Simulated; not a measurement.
# NbN: the cost of one run

Computed with an electronic-structure code (DFT r²SCAN+U (U_eff = 3 eV on Nb d), plane waves, PAW, unless a step's input says otherwise).

### Step 1. Starting point

Symmetry: P6_3/mmc, No. 194, hexagonal system. The conventional cell has a = 2.967 Å, b = 2.967 Å, c = 5.538 Å, α = 90.00°, β = 90.00°, γ = 120.00°. Nb (site symmetry -6m2) is surrounded by 6 N at 2.20 Å. Around N (site symmetry -3m) lie 6 Nb at 2.20 Å.

Coordinates:

```xyz
4
Lattice="2.9670 0.0000 0.0000 -1.4835 2.5695 0.0000 0.0000 0.0000 5.5380" Properties=species:S:1:pos:R:3 pbc="T T T"
Nb    0.0000    1.7130    1.3845
Nb    1.4835    0.8565    4.1535
N     0.0000    0.0000    0.0000
N     0.0000    0.0000    2.7690
```

Magnetic order typed: ferromagnetic.

An earlier series on this cell reached its lowest free state from «random orbitals: fully mixed, first filling», perhaps among other starts (it ended without moments).

### Step 2. Random orbitals: single harmonics, second filling

input.yaml

```yaml
crystal:
  lattice:
    - [2.9670017, 0.0, 0.0]
    - [-1.48350085, 2.56949885, 0.0]
    - [0.0, 0.0, 5.53800106]
  atoms:
    - { symbol: Nb, position: [0.3333333333, 0.6666666667, 0.25], spin: 0.3 }
    - { symbol: Nb, position: [0.6666666667, 0.3333333333, 0.75], spin: 0.3 }
    - { symbol: "N", position: [0.0, 0.0, 0.0] }
    - { symbol: "N", position: [0.0, 0.0, 0.5] }
basis:
  ecutwfc: 500
  ecutrho_ratio: 4
kpoints:
  mp_grid: { grid: [7, 7, 4] }
hamiltonian:
  xc: r2scan
  hubbard:
    sites:
      - { site: 0, l: d, u_eff: 3.0, starting_ns: [{ spin: up, occupation_matrix: s0up }, { spin: down, occupation_matrix: s0down }] }
      - { site: 1, l: d, u_eff: 3.0, starting_ns: [{ spin: up, occupation_matrix: s1up }, { spin: down, occupation_matrix: s1down }] }
    occupation_matrices:
      s0up:
        matrix:
          - [0.02, 0.0, 0.0, 0.0, 0.0]
          - [0.0, 0.02, 0.0, 0.0, 0.0]
          - [0.0, 0.0, 0.97, 0.0, 0.0]
          - [0.0, 0.0, 0.0, 0.02, 0.0]
          - [0.0, 0.0, 0.0, 0.0, 0.02]
      s0down:
        matrix:
          - [0.02, 0.0, 0.0, 0.0, 0.0]
          - [0.0, 0.02, 0.0, 0.0, 0.0]
          - [0.0, 0.0, 0.02, 0.0, 0.0]
          - [0.0, 0.0, 0.0, 0.97, 0.0]
          - [0.0, 0.0, 0.0, 0.0, 0.02]
      s1up:
        matrix:
          - [0.02, 0.0, 0.0, 0.0, 0.0]
          - [0.0, 0.97, 0.0, 0.0, 0.0]
          - [0.0, 0.0, 0.02, 0.0, 0.0]
          - [0.0, 0.0, 0.0, 0.02, 0.0]
          - [0.0, 0.0, 0.0, 0.0, 0.02]
      s1down:
        matrix:
          - [0.02, 0.0, 0.0, 0.0, 0.0]
          - [0.0, 0.97, 0.0, 0.0, 0.0]
          - [0.0, 0.0, 0.02, 0.0, 0.0]
          - [0.0, 0.0, 0.0, 0.02, 0.0]
          - [0.0, 0.0, 0.0, 0.0, 0.02]
    ns_hold: { iters: 12 }
scf:
  occupations: { method: gaussian, width: 0.05 }
  lower_state_search: "off"
  max_iter: 150
output:
  forces: true
  stress: true
  eigenvalues: true
  populations: true
  hubbard: { sites: [{ site: 0, l: d }, { site: 1, l: d }] }
magnetization:
  spin_polarized: true
```

The typed matrices put 0.97 on the chosen orbitals and 0.02 on the others, and are held for 12 cycles.

On the command line:

```console
$ dft run input.yaml --threads 4 --pin off --max-ram 6144MiB --backend cpu --events-out ev --progress --plain --runs-dir out
```

What time and memory should one allow on 4 threads of Intel Xeon Platinum 8488C (Sapphire Rapids), shared host?

About 19 s, with a peak of 0.67 GiB.
